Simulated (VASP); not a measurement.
Here is a VASP 6.6.1 calculation.

The input INCAR:

```
SYSTEM = Be2B
PREC     = Accurate       ! precision mode
ENCUT    = 520            ! plane-wave cutoff, eV
EDIFF    = 1E-7           ! SCF threshold, eV
ISMEAR   = 0              ! smearing method
SIGMA    = 0.1            ! smearing width, eV
LREAL    = .FALSE.        ! projectors in reciprocal space
LASPH    = .TRUE.         ! aspherical terms in the spheres
NELM     = 100            ! most SCF steps
ALGO     = Normal         ! electronic algorithm
ISIF     = 2              ! what is computed and relaxed
LWAVE    = .FALSE.        ! write WAVECAR
LCHARG   = .FALSE.        ! write CHGCAR
GGA      = CA             ! functional
NBANDS   = 10             ! bands
```

File KPOINTS:

```
regular mesh
0
G
  16 16 16
  0 0 0
```

POSCAR

```
Be2B
1.0
    0.0000000000      2.2533226558      2.2533226558
    2.2533226558      0.0000000000      2.2533226558
    2.2533226558      2.2533226558      0.0000000000
Be B
2 1
Direct
    0.2500000000      0.2500000000      0.2500000000
    0.7500000000      0.7500000000      0.7500000000
    0.0000000000      0.0000000000      0.0000000000
```

Potentials or basis: VASP PAW LDA potentials, release 64 (Be, B).

Run with:

```console
$ cat potpaw_LDA.64/Be/POTCAR potpaw_LDA.64/B/POTCAR > POTCAR
$ mpirun -np 1 vasp_std > vasp.out
```

Task: Predict the band gap on the k mesh.

Result: None (metal or under the smearing width).

Task: Predict the pressure.

Result: 0.3 GPa.

Timing: the LDA single point behind this (3 atoms in its input) took 15 s of wall time on one MPI rank of Intel Xeon Platinum 8259CL (Skylake/Cascade Lake). The host was shared with other jobs.
